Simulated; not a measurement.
# Ca2Ta2O7 with an O vacancy: gradients before and after relaxing the atoms

Start: a cell of Ca2Ta2O7 (space group Fd-3m) built from a COD entry, with all atoms left at the host's positions.

```cif
data_Ca4Ta4O13
_symmetry_space_group_name_H-M 'F-43m'
_symmetry_Int_Tables_number 216
_cell_length_a 10.3700
_cell_length_b 10.3700
_cell_length_c 10.3700
_cell_angle_alpha 90.000
_cell_angle_beta 90.000
_cell_angle_gamma 90.000
loop_
_atom_site_label
_atom_site_type_symbol
_atom_site_symmetry_multiplicity
_atom_site_Wyckoff_symbol
_atom_site_fract_x
_atom_site_fract_y
_atom_site_fract_z
Ca Ca 16 e 0.6250 0.3750 0.6250
Ta Ta 16 e 0.1250 0.8750 0.1250
O9 O 4 c 0.7500 0.2500 0.7500
O10 O 24 f 0.2000 0.5000 0.5000
O11 O 24 g 0.2500 0.7500 0.4500
```

One atom of each set is listed; the run and its k-mesh use a cell of 21 atoms with edges of 7.33, 7.33, 7.33 Å.

Computed with an electronic-structure code: DFT, PBE, plane waves and PAW, scalar-relativistic, 420 eV cutoff, Γ-centred 3×3×3 k-points, Fermi–Dirac smearing 0.01 eV, cell charge +2.

The largest force at the start is 2.3 eV/Å. Relaxing the ions at fixed cell moves them by 0.132 Å at most (atom 1, Ca) and 0.061 Å rms.

| site | moved (Å) | first shell before | first shell after | V_zz before (10²¹ V/m²) | η before |
| --- | --- | --- | --- | --- | --- |
| Ca | 0.132 | 7 O at 2.25–2.58 Å | 1 O at 2.11 Å; also 6 O at 2.59–2.60 Å | 2.53 | 0.00 |
| Ta | 0.001 | 6 O at 1.99 Å | 6 O at 1.98–2.00 Å | 20.1 | 0.00 |
| O10 | 0.011 | 2 Ta at 1.99 Å, angle 134° | 2 Ta at 2.00 Å, angle 133° | -1.80 | 0.98 |
| O11 | 0.037 | 2 Ta at 1.99 Å, angle 134° | 2 Ta at 1.98 Å, angle 136° | -0.50 | 0.46 |

Problem. What are V_zz and η after the relaxation?

Solution. 

```
site  V_zz after  η after  change of V_zz
  Ca        0.25     0.00           -2.28
  Ta       18.24     0.00           -1.89
 O10        1.31     0.83               –
 O11       -0.85     0.45           -0.35
```

The largest change of V_zz along a kept axis is on Ca, from 2.53 to 0.25. In per cent, |V_zz| changes by -90 on Ca, -9 on Ta (all sites that start above 0.5, bar those whose gradient vanishes or changes sign or whose main axis turns by over 40°). On O10 the largest principal value lies along another axis in the second run, so the two V_zz can't be compared directly. Sites without a gradient aren't listed.

The defect repeats with the cell of 21 atoms, so it feels its images: sites between two images don't show the values beside a lone defect, and zeros or small values of η there can come from the images' arrangement. Ca, O and Ta carry a gradient in the pure host already, so the values there aren't the defect's effect alone. A uniform background compensates the cell's charge. Without spin–orbit coupling the gradients at and beside Ta can be off by some per cent, at some sites by more. With these PAW files V_zz is typically within 2 to 3 % of all-electron values, but misses above 10 % occur on Ta.
Before: The cell keeps the host's lattice, where the PBE pressure is 7 GPa (in a charged cell this depends on the convention for the mean potential). The neighbours have not yet relaxed around the defect (largest force 2.3 eV/Å), so a real crystal will differ.
After: The cell keeps the host's lattice, where the PBE pressure is 9 GPa (in a charged cell this depends on the convention for the mean potential).

Run times: of two timed runs behind this (inputs of 21 atoms), the shorter took 24 s of wall time and the longer 53 s, on one thread of Arm Neoverse V2. Launch command: `dft run input.yaml --threads 1 --pin off --max-ram 2560MiB --backend cpu --events-out ev --progress --plain --runs-dir out`. The machines were shared with other jobs. The program was a development build.
